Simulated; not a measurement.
Runs of the program on Pb. The structure is cubic, space group Im-3m (No. 229). The conventional cell has a = 3.959 Å, b = 3.959 Å, c = 3.959 Å, α = 90.00°, β = 90.00°, γ = 90.00°. Pb (site symmetry m-3m) is surrounded by 8 Pb at 3.43 Å. This isn't the form of Pb at room conditions, which is fcc.

```csv
task,level,cell,k mesh,smearing,gap on the mesh (eV),pressure (GPa),relaxed volume (Å³/atom)
relaxation of cell and atoms,RPBE+D3(BJ),relaxed,9 × 9 × 9,fermi-dirac 0.05 eV,none,0.0,22.61
single point,PBE,as given,9 × 9 × 9,gaussian 0.028 eV,none,0.7,-
relaxation of cell and atoms,BLYP+D3(BJ),relaxed,9 × 9 × 9,fermi-dirac 0.05 eV,none,0.0,(a)
phonons,LDA,as given,7 × 7 × 7,fermi-dirac 0.05 eV,none,-,-
relaxation of cell and atoms,RPBE+D4,relaxed,9 × 9 × 9,fermi-dirac 0.05 eV,none,0.0,30.27
```

Alike in all rows: potentials or basis built-in PAW; no spin polarisation; cutoff (eV) 420.

Question: Fill in the values left out.

Answer: (a) 30.54.

Caveats: the PAW data sets come from PBE, with cores solved anew for the run's functional, which leaves a small shift of forces and pressure (some runs); the plane-wave basis is chosen anew once the cell has moved, so the energies of steps on either side of that aren't comparable (some runs); pairwise dispersion overbinds metals, which lowers pressure and volume (some runs); the volume moved by over 15 % (some runs).

A k mesh can miss the band edges, and the runs leave out spin-orbit coupling on Pb.

A gap of «none» marks a metal or a gap under the smearing width.

Wall time of the runs: PBE single point, 0.62 s; LDA phonon run, 1.9 s; RPBE+D4 cell relaxation, 2 s; BLYP+D3(BJ) cell relaxation, 2.4 s; RPBE+D3(BJ) cell relaxation, 2.8 s. They ran on 2 threads of Arm Neoverse V2. Launch command: `dft run input.yaml --threads 2 --pin off --max-ram 5632MiB --backend cpu --events-out ev --progress --plain --runs-dir out`. This isn't a like-for-like benchmark. The hosts were shared, and the program was a development build.
